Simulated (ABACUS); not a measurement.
Wanted: the native input for an ABACUS 3.10.1 run.

- Task: single point
- Functional: PBE
- Potentials or basis: PseudoDojo NC SR 0.4.1 PBE standard
- Cutoff: 789 eV
- Density cutoff: 3157 eV
- Basis: plane waves
- k mesh: 9 × 9 × 9
- Occupations: fermi-dirac, width 0.05 eV
- Spin: no spin polarisation
- Radial cutoff of the potentials (pseudo_rcut): 10 bohr
- SCF threshold on the density: 1e-08
- Max SCF steps: 100
- Eigensolver: dav
- Mixing: broyden
- Mixing share: 0.7
- Symmetry key: 1
- Bands: 17

Crystal: TaS2.

```
Ta S
1.0
     1.66881    0.96349    6.32841
    -1.66881    0.96349    6.32841
     0.00000   -1.92698    6.32841
Ta S
1 2
Direct
  0.16675 0.16675 0.16675
  0.41845 0.41845 0.41845
  0.58181 0.58181 0.58181
```

Measurements of this composition are mostly on another form, of space group No. 194.

One way to write it, as run:

INPUT

```
INPUT_PARAMETERS
suffix              TaS2
calculation         scf
basis_type          pw
pseudo_dir          ./
symmetry            1
dft_functional      pbe
ecutwfc             58
pseudo_rcut         10
nspin               1
nbands              17
ks_solver           dav
smearing_method     fd
smearing_sigma      0.00367493
scf_thr             1e-08
scf_nmax            100
mixing_type         broyden
mixing_beta         0.7
cal_force           1
cal_stress          1
out_chg             1
out_pot             2
out_elf             1
```

STRU

```
ATOMIC_SPECIES
Ta 180.9479 Ta.upf
S 32.0600 S.upf

LATTICE_CONSTANT
1.8897261246

LATTICE_VECTORS
1.6688130158 0.9634896439 6.3284135830
-1.6688130158 0.9634896439 6.3284135830
0.0000000000 -1.9269792878 6.3284135830

ATOMIC_POSITIONS
Direct

Ta
0.0
1
0.1667489900 0.1667489900 0.1667489900 1 1 1

S
0.0
2
0.4184459300 0.4184459300 0.4184459300 1 1 1
0.5818050800 0.5818050800 0.5818050800 1 1 1
```

KPT

```
K_POINTS
0
Gamma
9 9 9 0 0 0
```

Potentials or basis: PseudoDojo NC SR 0.4.1 PBE standard, plane waves.

Run with:

```sh
$ OMP_NUM_THREADS=1 mpirun -np 4 abacus > log
```

Results of the run:

- Pressure: 1.3 GPa
- Largest force: 0.182 eV/Å
- Band gap on the k mesh: none (metal or under the smearing width)

Wall time 41 s on 4 MPI ranks on Intel(R) Xeon(R) Platinum 8488C (Sapphire Rapids) (shared host), peak memory 0.36 GiB a rank.
